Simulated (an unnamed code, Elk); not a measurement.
Sn: Kohn–Sham core eigenvalues

```yaml
crystal:
  lattice:
    - [0.00000, 3.24560, 3.24560]
    - [3.24560, 0.00000, 3.24560]
    - [3.24560, 3.24560, 0.00000]
  atoms:
    - { symbol: Sn, position: [0.50000, 0.50000, 0.50000] }
    - { symbol: Sn, position: [0.75000, 0.75000, 0.75000] }
```

Atoms are numbered in the order listed.

The cell is COD entry 9008568, as deposited and not checked against the literature; nothing was relaxed.

These are results of DFT, PBE, all-electron APW+lo, Dirac cores, scalar-relativistic bands in Elk 11.2.3 with local patches, not measurements.

The runs use a Γ-centred 8×8×8 k mesh, Fermi–Dirac smearing of 0.0272 eV, R·Kmax = 8 on the mean sphere radius, lmax = 10, no spin polarisation; the unnamed code's LAPW agrees with Elk's plain run of this crystal in finding no gap (where the two part, Elk's levels and gaps are left out).

Levels are Kohn–Sham eigenvalues in eV below the Fermi level. Cores are solved by the Dirac equation on point nuclei, without Breit or QED terms; the bands are scalar-relativistic. These are initial-state values: measured binding energies are usually larger (except deep s levels of the heaviest atoms), while splittings and shifts carry over better.

(1) List the core levels of Sn1.

(2) What are the spin–orbit splittings of the core shells of Sn1?

Shifts from these values (positive: deeper below the Fermi level) under changes of the run:

```tsv
change	Sn1 1s (eV)	Sn1 4s (eV)
volume scaled by 1.03	-0.07	-0.09
functional LDA	-34.32	-0.53
functional PBEsol	-15.30	-0.25
volume scaled by 0.97	+0.08	+0.09
volume scaled by 0.96	+0.10	+0.12
volume scaled by 0.99	+0.03	+0.03
volume scaled by 1.02	-0.05	-0.06
volume scaled by 1.06	-0.13	-0.15
volume scaled by 0.94	+0.15	+0.18
volume scaled by 0.98	+0.05	+0.06
volume scaled by 1.01	-0.03	-0.03
volume scaled by 1.04	-0.09	-0.11
```

Results:

(1) 1s 28991.5, 2s 4371.9, 2p1/2 4083.3, 2p3/2 3852.7, 3s 840.21, 3p1/2 723.02, 3p3/2 680.90, 3d3/2 473.87, 3d5/2 465.17, 4s 129.45.

(2) 2p 230.6 eV, 3p 42.1 eV, 3d 8.7 eV.

Wall-clock with 2 atoms in the input: unnamed code, 47 s, on one thread of Arm Neoverse N1 (where recorded). Time covers all that its run computed. Some hosts were shared with other jobs. The unnamed code was a development build.
